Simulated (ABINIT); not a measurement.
Crystal: TiSi.

```
Ti Si
1.0
     3.79895    0.00000    0.00000
     0.00000    1.80670    2.13948
     0.00000   -1.80670    2.13948
Ti Si
1 1
Cartesian
  0.0000 0.0000 0.1919
  1.8995 0.0000 2.3819
```

The cell comes from a database or a generator and needn't be the stable form of this composition.

Base run:

- Program: ABINIT 10.8.3 (patched build)
- Functional: BLYP
- Potentials or basis: JTH PAW PBE v2.0
- Cutoff: 490 eV
- k mesh: 7 × 10 × 10
- Occupations: fermi-dirac, width 0.05 eV
- Spin: no spin polarisation

Its results: band gap on the k mesh none (metal or under the smearing width); pressure 6.3 GPa; largest force 0.027 eV/Å.

Task: The run is repeated on the same cell with these changes: functional from BLYP to PBEsol. What comes out?

Result: Band gap on the k mesh none (metal or under the smearing width); pressure -4.2 GPa; largest force 0.043 eV/Å.

PBEsol binds more tightly than BLYP, so the same cell stands under less pressure.

Caveats: the PAW data sets were made with another functional, which shifts forces and pressure a little.

Wall-clock times with 2 atoms in the input: PBEsol band structure, 4.8 min; BLYP band structure, 5.8 min. They ran on one thread of Arm Neoverse V1. Launch command: `abinit run.abi > log 2>&1`. The times give a sense of scale, and aren't a controlled comparison. The hosts were shared with other jobs.
